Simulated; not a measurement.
Here is an input file for CSO, space group Cm. Write the same calculation for the Python package.

```yaml
crystal:
  lattice:
    - [2.600716, -3.627861, 0.0]
    - [2.600716, 3.627861, 0.0]
    - [-0.93099, 0.0, 4.141623]
  atoms:
    - { symbol: C, position: [0.580387, 0.580387, 0.248345] }
    - { symbol: S, position: [0.311682, 0.311682, 0.998505] }
    - { symbol: O, position: [0.783742, 0.783742, 0.436429] }
basis:
  ecutwfc: 530.0
  ecutrho_ratio: 8
kpoints:
  mp_grid: { grid: [4, 4, 4], shift: [0.0, 0.0, 0.0] }
hamiltonian:
  xc: pbesol
scf:
  max_iter: 100
  algorithm: density_mixing
  occupations: { method: fixed }
output:
  forces: true
  eigenvalues: true
```

The program run on that file:
```console
$ dft run input.yaml --threads 1 --pin off --max-ram 3072MiB --backend cpu --events-out ev --progress --plain --runs-dir out
Engine: dft, x86_64-unknown-linux-gnu
Pseudopotentials: kind: paw
Pseudopotential: C, paw, valence charge 4, recommended cutoff 420 eV (normal), C.paw
Pseudopotential: S, paw, valence charge 6, recommended cutoff 420 eV (normal), S.paw
Pseudopotential: O, paw, valence charge 6, recommended cutoff 420 eV (normal), O.paw
Functional definition: PBEsol
  exchange = pbesol_x
  correlation = pbesol_c
Crystal: 3 atoms, lattice volume = 78.153 Å³
Basis set: ecut = 530 eV, 2157 PW (Γ), exchange–correlation on 96×96×96 points (8 copies of the dense FFT grid, shifted against one another)
Bands: 12, of which v1, the nominal top of the filled ones, is band 8 counted from 1 (7 counted from 0)
Symmetry: 2 space group operations
Space group: Cm (ITA 8), of the structure as read, at distance tolerance 4.3e-5 Å
k-points: 24 of 64 (time reversal used)
Non-local potential: C, projectors of the file, l = 0: 2, l = 1: 2, l = 2: 1
Non-local potential: S, projectors of the file, l = 0: 2, l = 1: 2, l = 2: 2
Non-local potential: O, projectors of the file, l = 0: 2, l = 1: 2, l = 2: 1
PAW form: soft (Blöchl's): semilocal exchange-correlation on the pseudo side does not see the compensation charge
PAW frozen core: C, regenerated for the run's functional, and the local potential with it (the file was generated under x = pbe(κ = 0.804, μ = 0.2195149727645171), c = pbe(β = 0.06672455060314922))
PAW frozen core: S, regenerated for the run's functional, and the local potential with it (the file was generated under x = pbe(κ = 0.804, μ = 0.2195149727645171), c = pbe(β = 0.06672455060314922))
PAW frozen core: O, regenerated for the run's functional, and the local potential with it (the file was generated under x = pbe(κ = 0.804, μ = 0.2195149727645171), c = pbe(β = 0.06672455060314922))
PAW one-centre angular grid: C, 110 points (default); XC on 64 Gauss nodes
PAW one-centre angular grid: S, 110 points (default); XC on 64 Gauss nodes
PAW one-centre angular grid: O, 110 points (default); XC on 64 Gauss nodes
Initial density: superposition of atomic densities (neutral atoms: chi_scale 0, normalization atom), corrected by the library's trained network
Initial wavefunctions: pseudopotential atomic-orbital guess
Functional: x = pbesol(κ = 0.804, μ = 0.12345679012345678), c = pbesol(β = 0.046)
SCF iter   1: F=—  HF=-1691.288334 eV  |F-HF|=—  |Δ(HF+E_count)|=         —  Δρ=5.83e-3  dr2=3.55e-2  ethr=1.77e-3  ⟨swp⟩=5.0  Hψ=1680  notcnv=0  defer=48
preconditioner: auto → none  [insulator: Δε(μ)=4.963 eV  Ē_g=11.278 eV  n_scr=12 (ndim 8)  ℏωp=15.7 eV  f_vac=0.229  ε∞_Penn≈2.9]
SCF iter   2: F=—  HF=-1691.287529 eV  |F-HF|=—  |Δ(HF+E_count)|=   8.05e-4  Δρ=4.74e-3  dr2=3.17e-2  ethr=2.22e-4  ⟨swp⟩=2.7  Hψ=685  notcnv=0  defer=48
SCF iter   3: F=—  HF=-1691.280836 eV  |F-HF|=—  |Δ(HF+E_count)|=   6.69e-3  Δρ=1.19e-3  dr2=6.91e-4  ethr=1.98e-4  ⟨swp⟩=3.0  Hψ=480  notcnv=0  defer=48
SCF iter   4: F=—  HF=-1691.281520 eV  |F-HF|=—  |Δ(HF+E_count)|=   6.83e-4  Δρ=5.90e-4  dr2=2.76e-4  ethr=4.32e-6  ⟨swp⟩=2.0  Hψ=528  notcnv=0  defer=48
SCF iter   5: F=—  HF=-1691.281612 eV  |F-HF|=—  |Δ(HF+E_count)|=   9.27e-5  Δρ=1.82e-4  dr2=1.35e-5  ethr=1.72e-6  ⟨swp⟩=2.1  Hψ=484  notcnv=0  defer=48
SCF iter   6: F=—  HF=-1691.281659 eV  |F-HF|=—  |Δ(HF+E_count)|=   4.66e-5  Δρ=4.40e-5  dr2=8.20e-7  ethr=8.42e-8  ⟨swp⟩=2.0  Hψ=424  notcnv=0  defer=43
SCF iter   7: F=-1691.281663 eV  HF=-1691.281663 eV  |F-HF|=1.46e-7  |Δ(HF+E_count)|=   4.45e-6  Δρ=8.54e-6  dr2=3.26e-8  ethr=6.25e-10  ⟨swp⟩=8.2  Hψ=1775  notcnv=0
SCF 1 converged in 7 iterations: F = -1691.281663 eV  dr2 = 3.26e-8
  greatest PAW one-centre occupation: 0.884 electrons in one spin orbital (limit 2), on the O atom at site 2 (counted from 0), in its partial waves of l = 0
SCF converged after 7 iterations
Free energy (F): -1691.281663 eV
Harris-Foulkes:  -1691.281663 eV  (|F-HF|=1.46e-7)
Internal energy: -1691.281663 eV  (E = F + TS)
E sigma→0 (E₀):  -1691.281663 eV
Fermi energy:    -1.920137 eV
--- Per-component energies (eV) ---
  E_band       = -138.403023
  E_kinetic    = 363.879249
  E_local      = -1058.238174  (includes V_loc(G=0)·N_el)
  E_nonlocal   = 106.249082
  E_hartree    = 365.266670
  E_xc         = -211.704102
  E_vxc        = -233.250018  (∫ρ·V_xc dr)
  E_paw        = -831.970482  (= ΣΔE_a)
  E_vpaw       = -47.576485  (= ΣTr[D̂ρ^β])
  E_aug_tail   = 0.000032  (compensation charges beyond the density's cutoff)
  E_ewald      = -424.882276
  E_core_change = 0.118338  (= ΣΔE_core)
  E_smearing   = -0.000000  (= −TS)
  E_closure    = -0.000000  (closes the sum)
  Σ components = -1691.281663   (vs F -1691.281663, Δ=0.00e0)
--- Forces (eV/Å), atoms counted from 1 ---
  atom   1  C      0.81850083    -0.00000000     0.71319421
  atom   2  S     -0.09415163     0.00000000    -0.08721605
  atom   3  O     -0.72425439     0.00000000    -0.62591713
  max |Σ_I F_I| component: 9.48e-5 eV/Å
--- Band table (eV; the first three rows and the last of 24) ---
  k-point 0: bands = ["-22.9121", "-15.2450", "-8.3684", "-6.0848", "-6.0171", "-5.8769", "-2.0970", "-1.9841", "3.0279", "3.0429", "3.6659", "6.4951"]
  k-point 1: bands = ["-22.9072", "-15.2395", "-8.1846", "-6.2952", "-6.0744", "-6.0206", "-2.2688", "-1.9623", "3.1538", "3.3170", "4.5910", "6.5050"]
  k-point 2: bands = ["-22.9022", "-15.2339", "-7.9277", "-6.6671", "-6.1309", "-6.0639", "-2.4246", "-1.9399", "3.2684", "3.7054", "5.9752", "6.5326"]
  k-point 23: bands = ["-22.8947", "-15.1866", "-7.9688", "-6.5241", "-6.3288", "-6.2493", "-2.4460", "-2.3711", "3.6672", "3.8260", "5.8160", "7.1515"]
```

`cso_scf.py`
```python
# -*- coding: utf-8 -*-
"""SCF run for CSO."""

import sys
import warnings

import dft as az
import pandas as pd

warnings.simplefilter("ignore", az.DeckWarning)

lattice = az.Lattice.of(
    [2.600716, -3.627861, 0.0],
    [2.600716, 3.627861, 0.0],
    [-0.93099, 0.0, 4.141623],
)
sites = [
    ("C", [0.580387, 0.580387, 0.248345]),
    ("S", [0.311682, 0.311682, 0.998505]),
    ("O", [0.783742, 0.783742, 0.436429]),
]
cell = az.Crystal(lattice=lattice)
for symbol, position in sites:
    cell = cell.atom(symbol, position)

# the calculation
job = cell.calculation()
job = job.scf(max_iterations=100, algorithm="density_mixing")
job = job.basis(530, density_ratio=8)
job = job.occupations("fixed").kpoints(4, center="gamma")
job = job.functional("pbesol")
job = job.compute(band_table=True, forces=True)
try:
    outcome = job.run(threads=1, backend="cpu")
except az.NonConvergedError as error:
    sys.exit(f"no convergence: {error}")
except az.RefusalError as error:
    sys.exit(f"input refused: {error}")
summary = outcome.report

print(f"free energy      {summary['free_energy_ev']:.5f} eV")
print(f"per atom         {summary['free_energy_ev'] / len(outcome.lattice.sites):.5f} eV")
print(f"SCF iterations   {summary['n_iterations']}  (converged: {summary['converged']})")

gap = None if "band_edges_ev" not in summary else summary["band_edges_ev"][1] - summary["band_edges_ev"][0]
print("gap on the k mesh:", "none reported" if gap is None else f"{gap:.3f} eV")

# forces in eV per angstrom
table = pd.DataFrame(summary["forces_ev_ang"], columns=["fx", "fy", "fz"])
table.insert(0, "atom", [site["symbol"] for site in summary["lattice"]["sites"]])
print(table.round(4).to_string())
```

Output of `python cso_scf.py`:
```text
free energy      -1691.28166 eV
per atom         -563.76055 eV
SCF iterations   7  (converged: True)
gap on the k mesh: 4.922 eV
  atom      fx   fy      fz
0    C  0.8185 -0.0  0.7132
1    S -0.0942  0.0 -0.0872
2    O -0.7243  0.0 -0.6259
```

The settings weren't tested for convergence. Semilocal gaps usually lie well under measured ones. This cell is a computed structure, which may not be the phase found in nature. Gaps and levels are Kohn-Sham values on a finite set of k-points.

(A comment or docstring line of the script was reworded after the run, the code is as it ran; lines on the test bed's own set-up are left out of the output.)

Run times: 3 timed runs behind this (inputs of 3 atoms) needed 1.7 to 2.5 s of wall time each, on one thread (processor not recorded). The program was a development build.
